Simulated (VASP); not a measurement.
Here is a VASP 6.6.1 calculation.

File INCAR:

```
SYSTEM = BaSn5
ALGO     = Normal         ! electronic algorithm
EDIFF    = 1E-7           ! SCF threshold, eV
EDIFFG   = -0.005         ! ionic threshold
ENCUT    = 600            ! plane-wave cutoff, eV
GGA      = PS             ! functional
IBRION   = 2              ! ionic algorithm
ISIF     = 3              ! what is computed and relaxed
ISMEAR   = 1              ! smearing method
KPAR     = 4            
LASPH    = .True.         ! aspherical terms in the spheres
LCHARG   = .False.        ! write CHGCAR
LREAL    = .False.        ! projectors in reciprocal space
LWAVE    = .False.        ! write WAVECAR
NELM     = 80             ! most SCF steps
NSW      = 90             ! ionic steps
PREC     = Accurate       ! precision mode
SIGMA    = 0.1            ! smearing width, eV
```

File KPOINTS:

```
k-points
0
Gamma
  9 9 5
  0 0 0
```

Contents of POSCAR:

```
BaSn5                                   
1.0
    5.3477046333     -0.0000000000      0.0000000000
   -2.6738523166      4.6312480644     -0.0000000000
    0.0000000000      0.0000000000      7.0668829576
  Ba              Sn            
     1     5
Direct
     0.0000000000000000    0.0000000000000000    0.5000000000000000
     0.6666666699999979    0.3333333300000021    0.7909419981740453
     0.0000000000000000    0.0000000000000000    0.0000000000000000
     0.6666666699999979    0.3333333300000021    0.2090580018259547
     0.3333333300000021    0.6666666699999979    0.2090580018259547
     0.3333333300000021    0.6666666699999979    0.7909419981740453
```

Potentials or basis: VASP PAW PBE potentials, release 64 (Ba_sv, Sn_d).

The run is started by

```console
$ cat potpaw_PBE.64/Ba_sv/POTCAR potpaw_PBE.64/Sn_d/POTCAR > POTCAR
$ mpirun -np 4 vasp_std > vasp.out
```

(1) What does it give for the relaxed volume?

(2) Estimate the band gap on the k mesh.

(3) Predict the space group after relaxing (to 0.05 Å).

(4) What does it give for the relaxed cell?

Answers

(1) 29.14 Å³/atom.

(2) none (metal or under the smearing width).

(3) P6/mmm (No. 191).

(4) a = 5.346 Å, b = 5.346 Å, c = 7.064 Å, α = 90.00°, β = 90.00°, γ = 120.00°.

Caveat: the PAW data sets were made with another functional, which shifts forces and pressure a little.

Timing: the PBEsol cell relaxation behind this (6 atoms in its input) took 2.5 min on 4 MPI ranks of Intel Xeon 6975P-C (Granite Rapids). The host was shared, so the time is rough.
